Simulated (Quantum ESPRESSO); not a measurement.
# AlAs (F-43m) in Quantum ESPRESSO: a series of runs

One crystal, AlAs, is run at these levels: PBE, LDA, PBEsol, r2SCAN; tasks: band structure.

Program: Quantum ESPRESSO 7.5. These are calculated values, not measurements. Logs are shortened: lines on timing, memory, paths and dates and some standing lists are left out, and cuts for length are marked.

**1. The structure**

Symmetry: F-43m, No. 216, cubic system. The conventional cell has a = 5.661 Å, b = 5.661 Å, c = 5.661 Å, α = 90.00°, β = 90.00°, γ = 90.00°. As (site symmetry -43m) has 4 Al at 2.45 Å as nearest neighbours. Around Al (site symmetry -43m) lie 4 As at 2.45 Å.

**2. Band structure, PBE, spin-orbit coupling, no magnetisation**

Input file pw.in:

```
&CONTROL
  calculation = 'scf'
  prefix = 'pwscf'
  outdir = './tmp'
  pseudo_dir = './pseudo'
  tprnfor = .true.
  tstress = .true.
  disk_io = 'low'
/
&SYSTEM
  ibrav = 0
  nat = 2
  ntyp = 2
  ecutwfc = 84
  nbnd = 30
  occupations = 'smearing'
  smearing = 'fd'
  degauss = 0.00367493
  noncolin = .true.
  lspinorb = .true.
/
&ELECTRONS
  conv_thr = 4d-10
  electron_maxstep = 120
  mixing_beta = 0.5
/
ATOMIC_SPECIES
As    74.9216 As.upf
Al    26.9815 Al.upf
CELL_PARAMETERS bohr
   0.0000000000    5.3486808231    5.3486808231
   5.3486808231    0.0000000000    5.3486808231
   5.3486808231    5.3486808231    0.0000000000
ATOMIC_POSITIONS bohr
As     8.0230212347    8.0230212347    8.0230212347
Al     0.0000000000    0.0000000000    0.0000000000
K_POINTS automatic
8 8 8 0 0 0
```

Input file pp_density.in:

```
&INPUTPP
  prefix = 'pwscf'
  outdir = './tmp'
  filplot = 'density.dat'
  plot_num = 0
/
&PLOT
  nfile = 1
  filepp(1) = 'density.dat'
  iflag = 3
  output_format = 6
  fileout = 'density.cube'
/
```

Input file pp_potential.in:

```
&INPUTPP
  prefix = 'pwscf'
  outdir = './tmp'
  filplot = 'potential.dat'
  plot_num = 11
/
&PLOT
  nfile = 1
  filepp(1) = 'potential.dat'
  iflag = 3
  output_format = 6
  fileout = 'potential.cube'
/
```

Input file bands.in:

```
&CONTROL
  calculation = 'bands'
  prefix = 'pwscf'
  outdir = './tmp'
  pseudo_dir = './pseudo'
  disk_io = 'low'
  verbosity = 'high'
/
&SYSTEM
  ibrav = 0
  nat = 2
  ntyp = 2
  ecutwfc = 84
  nbnd = 30
  occupations = 'smearing'
  smearing = 'fd'
  degauss = 0.00367493
  noncolin = .true.
  lspinorb = .true.
/
&ELECTRONS
  conv_thr = 1d-08
  electron_maxstep = 120
  mixing_beta = 0.5
  diago_full_acc = .true.
/
ATOMIC_SPECIES
As    74.9216 As.upf
Al    26.9815 Al.upf
CELL_PARAMETERS bohr
   0.0000000000    5.3486808231    5.3486808231
   5.3486808231    0.0000000000    5.3486808231
   5.3486808231    5.3486808231    0.0000000000
ATOMIC_POSITIONS bohr
As     8.0230212347    8.0230212347    8.0230212347
Al     0.0000000000    0.0000000000    0.0000000000
K_POINTS crystal
60
 0.0000000000  0.0000000000  0.0000000000 1
 0.0625000000  0.0000000000  0.0625000000 1
 0.1250000000  0.0000000000  0.1250000000 1
 0.1875000000  0.0000000000  0.1875000000 1
 0.2500000000  0.0000000000  0.2500000000 1
 0.3125000000  0.0000000000  0.3125000000 1
 0.3750000000  0.0000000000  0.3750000000 1
 0.4375000000  0.0000000000  0.4375000000 1
 0.5000000000  0.0000000000  0.5000000000 1
 0.5000000000  0.0625000000  0.5625000000 1
 0.5000000000  0.1250000000  0.6250000000 1
 0.5000000000  0.1875000000  0.6875000000 1
 0.5000000000  0.2500000000  0.7500000000 1
 0.4375000000  0.3125000000  0.7500000000 1
 0.3750000000  0.3750000000  0.7500000000 1
 0.3375000000  0.3375000000  0.6750000000 1
 0.3000000000  0.3000000000  0.6000000000 1
 0.2625000000  0.2625000000  0.5250000000 1
 0.2250000000  0.2250000000  0.4500000000 1
 0.1875000000  0.1875000000  0.3750000000 1
 0.1500000000  0.1500000000  0.3000000000 1
 0.1125000000  0.1125000000  0.2250000000 1
 0.0750000000  0.0750000000  0.1500000000 1
 0.0375000000  0.0375000000  0.0750000000 1
 0.0000000000  0.0000000000  0.0000000000 1
 0.0625000000  0.0625000000  0.0625000000 1
 0.1250000000  0.1250000000  0.1250000000 1
 0.1875000000  0.1875000000  0.1875000000 1
 0.2500000000  0.2500000000  0.2500000000 1
 0.3125000000  0.3125000000  0.3125000000 1
 0.3750000000  0.3750000000  0.3750000000 1
 0.4375000000  0.4375000000  0.4375000000 1
 0.5000000000  0.5000000000  0.5000000000 1
 0.5250000000  0.4500000000  0.5250000000 1
 0.5500000000  0.4000000000  0.5500000000 1
 0.5750000000  0.3500000000  0.5750000000 1
 0.6000000000  0.3000000000  0.6000000000 1
 0.6250000000  0.2500000000  0.6250000000 1
 0.5833333333  0.2500000000  0.6666666667 1
 0.5416666667  0.2500000000  0.7083333333 1
 0.5000000000  0.2500000000  0.7500000000 1
 0.5000000000  0.2857142857  0.7142857143 1
 0.5000000000  0.3214285714  0.6785714286 1
 0.5000000000  0.3571428571  0.6428571429 1
 0.5000000000  0.3928571429  0.6071428571 1
 0.5000000000  0.4285714286  0.5714285714 1
 0.5000000000  0.4642857143  0.5357142857 1
 0.5000000000  0.5000000000  0.5000000000 1
 0.4821428571  0.4821428571  0.5357142857 1
 0.4642857143  0.4642857143  0.5714285714 1
 0.4464285714  0.4464285714  0.6071428571 1
 0.4285714286  0.4285714286  0.6428571429 1
 0.4107142857  0.4107142857  0.6785714286 1
 0.3928571429  0.3928571429  0.7142857143 1
 0.3750000000  0.3750000000  0.7500000000 1
 0.6250000000  0.2500000000  0.6250000000 1
 0.5937500000  0.1875000000  0.5937500000 1
 0.5625000000  0.1250000000  0.5625000000 1
 0.5312500000  0.0625000000  0.5312500000 1
 0.5000000000  0.0000000000  0.5000000000 1
```

Potentials or basis: PseudoDojo 0.4 FR PBE standard.

Run with:

```bash
$ OMP_NUM_THREADS=1 pw.x -in pw.in > pw.out
$ OMP_NUM_THREADS=1 pp.x -in pp_density.in > pp_density.out
$ OMP_NUM_THREADS=1 pp.x -in pp_potential.in > pp_potential.out
$ OMP_NUM_THREADS=1 pw.x -in bands.in > bands.out
```

pw.out:

```text
This program is part of the open-source Quantum ESPRESSO suite
     for quantum simulation of materials; please cite
         "P. Giannozzi et al., J. Phys.:Condens. Matter 21 395502 (2009);
         "P. Giannozzi et al., J. Phys.:Condens. Matter 29 465901 (2017);
         "P. Giannozzi et al., J. Chem. Phys. 152 154105 (2020);
     in publications or presentations arising from this work. More details at

     Message from routine setup:
     using ibrav=0 with symmetry is DISCOURAGED, use correct ibrav instead

     G-vector sticks info
     --------------------
     sticks:   dense  smooth     PW     G-vecs:    dense   smooth      PW
     Sum        1333    1333    379                31879    31879    5029

     Using Slab Decomposition

     bravais-lattice index     =            0
     lattice parameter (alat)  =       7.5642  a.u.
     unit-cell volume          =     306.0343 (a.u.)^3
     number of atoms/cell      =            2
     number of atomic types    =            2
     number of electrons       =        18.00
     number of Kohn-Sham states=           30
     kinetic-energy cutoff     =      84.0000  Ry
     charge density cutoff     =     336.0000  Ry
     scf convergence threshold =      4.0E-10
     mixing beta               =       0.5000
     number of iterations used =            8  plain     mixing
     Exchange-correlation= PBE
                           (   1   4   3   4   0   0   0)
     Non magnetic calculation with spin-orbit

     celldm(1)=   7.564177  celldm(2)=   0.000000  celldm(3)=   0.000000
     celldm(4)=   0.000000  celldm(5)=   0.000000  celldm(6)=   0.000000

[... 8 lines left out ...]
               b(3) = (  0.707107  0.707107 -0.707107 )

     PseudoPot. # 1 for As read from file:
     As.upf
     Pseudo is Norm-conserving + core correction, Zval = 15.0
     Generated using ONCVPSP code by D. R. Hamann
     Using radial grid of 1358 points, 10 beta functions with:
                l(1) =   0
                l(2) =   0
                l(3) =   1
                l(4) =   1
                l(5) =   1
                l(6) =   1
                l(7) =   2
                l(8) =   2
                l(9) =   2
               l(10) =   2

     PseudoPot. # 2 for Al read from file:
     Al.upf
     Pseudo is Norm-conserving + core correction, Zval =  3.0
     Generated using ONCVPSP code by D. R. Hamann
     Using radial grid of 1876 points, 10 beta functions with:
                l(1) =   0
                l(2) =   0
                l(3) =   1
                l(4) =   1
                l(5) =   1
                l(6) =   1
                l(7) =   2
                l(8) =   2
                l(9) =   2
               l(10) =   2

     atomic species   valence    mass     pseudopotential
     As               15.00    74.92160     As( 1.00)
     Al                3.00    26.98150     Al( 1.00)

     24 Sym. Ops. (no inversion) found

   Cartesian axes

     site n.     atom                  positions (alat units)
         1        As     tau(   1) = (   1.0606602   1.0606602   1.0606602  )
         2        Al     tau(   2) = (   0.0000000   0.0000000   0.0000000  )

     number of k points=    29  Fermi-Dirac smearing, width (Ry)=  0.0037
                       cart. coord. in units 2pi/alat
        k(    1) = (   0.0000000   0.0000000   0.0000000), wk =   0.0019531
        k(    2) = (   0.0883883   0.0883883  -0.0883883), wk =   0.0156250
        k(    3) = (   0.1767767   0.1767767  -0.1767767), wk =   0.0156250
        k(    4) = (   0.2651650   0.2651650  -0.2651650), wk =   0.0156250
        k(    5) = (  -0.3535534  -0.3535534   0.3535534), wk =   0.0078125
        k(    6) = (   0.1767767   0.0000000   0.0000000), wk =   0.0117188
[... 21 lines left out ...]
        k(   28) = (  -0.7071068   0.1767767  -0.0000000), wk =   0.0234375
        k(   29) = (  -0.7071068   0.3535534   0.0000000), wk =   0.0117188

     Dense  grid:    31879 G-vectors     FFT dimensions: (  45,  45,  45)

     Initial potential from superposition of free atoms

     starting charge      17.9973, renormalised to      18.0000
     Starting wfcs are   26 randomized atomic wfcs +    4 random wfcs

     Self-consistent Calculation

     iteration #  1     ecut=    84.00 Ry     beta= 0.50
     Davidson diagonalization with overlap
     ethr =  1.00E-02,  avg # of iterations =  6.1

     Threshold (ethr) on eigenvalues was too large:
     Diagonalizing with lowered threshold

     Davidson diagonalization with overlap
     ethr =  3.56E-04,  avg # of iterations =  2.8

     total energy              =    -216.78295635 Ry
     estimated scf accuracy    <       0.06419725 Ry
[... 50 lines left out ...]
     iteration #  9     ecut=    84.00 Ry     beta= 0.50
     Davidson diagonalization with overlap
     ethr =  1.86E-11,  avg # of iterations =  2.0

     End of self-consistent calculation

          k = 0.0000 0.0000 0.0000 (  3943 PWs)   bands (ev):

   -28.3659 -28.3659 -28.3659 -28.3659 -27.6433 -27.6433 -27.6364 -27.6364
   -27.6364 -27.6364  -5.3659  -5.3659   6.3021   6.3021   6.6013   6.6013
     6.6013   6.6013   8.5506   8.5506  10.7776  10.7776  10.8103  10.8103
    10.8103  10.8103  15.3958  15.5493  15.5495  15.5495
[... 24 lines left out ...]
   -28.3657 -28.3657 -28.3651 -28.3651 -27.6426 -27.6426 -27.6365 -27.6365
   -27.6355 -27.6355  -3.9493  -3.9493   0.9350   0.9350   5.5904   5.5904
     5.7644   5.7644   8.6473   8.6473  11.1826  11.1826  11.2001  11.2001
    14.2627  14.2627  17.6881  17.6883  18.0777  18.0943

          k = 0.1768 0.0000 0.0000 (  3947 PWs)   bands (ev):

   -28.3658 -28.3658 -28.3657 -28.3657 -27.6432 -27.6432 -27.6363 -27.6363
   -27.6363 -27.6363  -5.1620  -5.1620   5.1093   5.1093   5.9290   5.9290
     6.0891   6.0891   9.9647   9.9647  10.1575  10.1575  11.5966  11.5966
    11.6217  11.6217  13.9031  13.9031  15.8261  15.8263
[... 31 lines left out ...]
   -28.3657 -28.3657 -28.3654 -28.3653 -27.6428 -27.6427 -27.6364 -27.6364
   -27.6358 -27.6358  -4.4918  -4.4917   2.5219   2.5479   4.8067   4.8611
     6.0151   6.0191   9.8180   9.8466  11.4049  11.4263  11.5517  11.5558
    12.9412  12.9901  14.1385  14.1447  16.3296  16.3393

          k = 0.0000-0.1768 0.1768 (  3973 PWs)   bands (ev):

   -28.3658 -28.3658 -28.3656 -28.3656 -27.6431 -27.6430 -27.6364 -27.6364
   -27.6361 -27.6361  -4.9689  -4.9689   4.0333   4.0683   5.4099   5.4727
     6.3432   6.3484   9.9295   9.9674  10.9618  10.9646  11.1936  11.1951
    12.2458  12.2496  14.0080  14.0139  15.2420  15.2589

          k = 0.3536 0.0000 0.0000 (  3976 PWs)   bands (ev):

   -28.3657 -28.3657 -28.3654 -28.3654 -27.6428 -27.6428 -27.6362 -27.6362
   -27.6361 -27.6361  -4.5909  -4.5909   3.2885   3.2885   5.0912   5.0912
     5.2320   5.2320   9.0931   9.0931  10.2805  10.2805  13.3133  13.3133
    13.3768  13.3768  13.9546  13.9546  16.6541  16.6541
[... 17 lines left out ...]
   -28.3655 -28.3655 -28.3652 -28.3650 -27.6426 -27.6423 -27.6363 -27.6362
   -27.6356 -27.6356  -3.6579  -3.6568   1.3570   1.4074   3.3184   3.3978
     5.1544   5.1574   9.3591   9.3636  12.3772  12.4055  13.0167  13.0181
    14.0084  14.0722  15.1044  15.1059  15.6172  15.6222

          k = 0.0000-0.3536 0.3536 (  3955 PWs)   bands (ev):

   -28.3656 -28.3655 -28.3653 -28.3651 -27.6427 -27.6424 -27.6364 -27.6363
   -27.6357 -27.6357  -4.0301  -4.0296   1.9302   1.9850   3.5914   3.6754
     5.6043   5.6073   9.9050   9.9099  12.2385  12.2974  12.4087  12.4234
    12.7784  12.8880  14.1766  14.1836  16.7906  16.8205

          k = 0.5303-0.0000 0.0000 (  3988 PWs)   bands (ev):

   -28.3655 -28.3655 -28.3651 -28.3651 -27.6425 -27.6425 -27.6360 -27.6360
   -27.6358 -27.6358  -3.8297  -3.8297   1.7628   1.7628   4.4826   4.4826
     4.6115   4.6115   8.2679   8.2679   9.2018   9.2018  15.3101  15.3101
    15.4050  15.4050  16.3868  16.3868  18.0233  18.0233

          k =-0.0884-0.6187 0.6187 (  3990 PWs)   bands (ev):

   -28.3655 -28.3654 -28.3651 -28.3650 -27.6425 -27.6423 -27.6360 -27.6360
   -27.6357 -27.6357  -3.5075  -3.5067   1.2936   1.3200   3.8435   3.8975
     4.4819   4.4873   8.3838   8.3934   9.5982   9.6376  15.2809  15.3004
    15.5298  15.5335  17.4135  17.4279  18.3165  18.3202

          k = 0.0000-0.5303 0.5303 (  3995 PWs)   bands (ev):

   -28.3655 -28.3654 -28.3651 -28.3650 -27.6425 -27.6422 -27.6361 -27.6360
   -27.6357 -27.6357  -3.4325  -3.4310   1.3036   1.3632   3.0458   3.1340
     4.7018   4.7050   8.7406   8.7500  11.4539  11.5091  14.6688  14.6707
    14.8198  14.8528  15.2213  15.2925  16.2886  16.2945

          k =-0.7071 0.0000 0.0000 (  3984 PWs)   bands (ev):

   -28.3655 -28.3655 -28.3650 -28.3650 -27.6424 -27.6424 -27.6360 -27.6360
   -27.6357 -27.6357  -3.4013  -3.4013   1.0767   1.0767   4.2676   4.2676
     4.3929   4.3929   7.9415   7.9415   8.8058   8.8058  16.7555  16.7555
    16.8914  16.8914  18.2675  18.2675  19.1593  19.1636

          k = 0.3536 0.1768 0.0000 (  3978 PWs)   bands (ev):

   -28.3657 -28.3656 -28.3654 -28.3653 -27.6428 -27.6427 -27.6363 -27.6363
   -27.6359 -27.6358  -4.4355  -4.4354   2.7195   2.7576   4.5087   4.5847
     5.5057   5.5571  10.0865  10.1197  10.7546  10.8079  11.8145  11.8188
    13.0174  13.0654  14.6831  14.7099  16.9564  16.9806
[... 24 lines left out ...]
   -28.3655 -28.3653 -28.3652 -28.3650 -27.6425 -27.6422 -27.6361 -27.6360
   -27.6357 -27.6357  -3.4775  -3.4761   1.3705   1.4295   3.2510   3.3445
     4.2823   4.3269   9.7053   9.7371  11.5874  11.6541  12.5699  12.5904
    14.6173  14.6736  15.5979  15.6675  18.1117  18.1420

          k = 0.0000-0.3536 0.5303 (  3987 PWs)   bands (ev):

   -28.3655 -28.3654 -28.3652 -28.3650 -27.6425 -27.6422 -27.6362 -27.6361
   -27.6357 -27.6357  -3.5750  -3.5737   1.4858   1.5544   3.1032   3.2040
     4.5985   4.6420  10.1542  10.1992  11.7792  11.7867  12.5132  12.5921
    14.2963  14.3189  15.0492  15.1220  16.4646  16.5011

          k =-0.7071 0.1768-0.0000 (  3982 PWs)   bands (ev):

   -28.3655 -28.3654 -28.3651 -28.3650 -27.6425 -27.6422 -27.6360 -27.6359
   -27.6358 -27.6357  -3.3861  -3.3849   1.2065   1.2443   3.7506   3.8392
     3.9769   3.9853   9.0013   9.0049   9.8884   9.9328  14.6252  14.6353
    15.3260  15.4089  17.0293  17.1537  18.8839  18.8866

          k =-0.7071 0.3536 0.0000 (  3996 PWs)   bands (ev):

   -28.3655 -28.3652 -28.3652 -28.3650 -27.6425 -27.6421 -27.6359 -27.6359
   -27.6359 -27.6357  -3.3704  -3.3686   1.3834   1.4556   3.2572   3.3845
     3.6848   3.6897  10.8298  10.8315  12.0966  12.2061  12.2070  12.2202
    12.5737  12.5742  17.0410  17.1762  18.8743  18.8759

     the Fermi energy is     7.2654 ev

!    total energy              =    -216.78898578 Ry
     estimated scf accuracy    <          2.9E-11 Ry
     smearing contrib. (-TS)   =      -0.00000000 Ry
     internal energy E=F+TS    =    -216.78898578 Ry

     The total energy is F=E-TS. E is the sum of the following terms:
     one-electron contribution =    -134.95456247 Ry
     hartree contribution      =      74.89451074 Ry
     xc contribution           =     -49.69020800 Ry
     ewald contribution        =    -107.03872604 Ry

     convergence has been achieved in   9 iterations

     Forces acting on atoms (cartesian axes, Ry/au):

     atom    1 type  1   force =     0.00000000   -0.00000000    0.00000000
     atom    2 type  2   force =    -0.00000000   -0.00000000   -0.00000000

     Total force =     0.000000     Total SCF correction =     0.000000

     Computing stress (Cartesian axis) and pressure

          total   stress  (Ry/bohr**3)                   (kbar)     P=       25.95
   0.00017640  -0.00000000  -0.00000000           25.95       -0.00       -0.00
  -0.00000000   0.00017640  -0.00000000           -0.00       25.95       -0.00
  -0.00000000  -0.00000000   0.00017640           -0.00       -0.00       25.95

=------------------------------------------------------------------------------=
   JOB DONE.
=------------------------------------------------------------------------------=
```

Wall time 5.1 min (1 thread of Arm Neoverse V2, shared host); peak memory 0.27 GiB.

What came out:

- Free energy: -2949.5644 eV
- Pressure: 2.6 GPa
- Band gap on the k mesh: 1.34 eV, indirect (least direct gap 1.95 eV)
- Band gap along the path: 1.34 eV, indirect (least direct gap 1.95 eV)

Levels at the corners of the path, in eV from the valence-band top:
| point | band 16 | band 17 | band 18 | band 19 | band 20 | band 21 |
| --- | --- | --- | --- | --- | --- | --- |
| Γ | 0.00 | 0.00 | 0.00 | 1.95 | 1.95 | 4.18 |
| X | -2.33 | -2.21 | -2.21 | 1.34 | 1.34 | 2.20 |
| W | -3.22 | -2.92 | -2.91 | 4.23 | 4.23 | 5.50 |
| K | -3.47 | -1.90 | -1.90 | 2.14 | 2.15 | 4.85 |
| Γ | 0.00 | 0.00 | 0.00 | 1.95 | 1.95 | 4.18 |
| L | -1.01 | -0.84 | -0.84 | 2.05 | 2.05 | 4.58 |
| U | -3.47 | -1.90 | -1.90 | 2.14 | 2.15 | 4.85 |
| W | -3.22 | -2.92 | -2.91 | 4.23 | 4.23 | 5.50 |
| L | -1.01 | -0.84 | -0.84 | 2.05 | 2.05 | 4.58 |
| K | -3.47 | -1.90 | -1.90 | 2.14 | 2.15 | 4.85 |
| U | -3.47 | -1.90 | -1.90 | 2.14 | 2.15 | 4.85 |
| X | -2.33 | -2.21 | -2.21 | 1.34 | 1.34 | 2.20 |

Caveat: some levels on the path didn't converge. PBE gaps usually lie below the measured ones, often by a third to a half.

(Continued in part 2 of 2.)
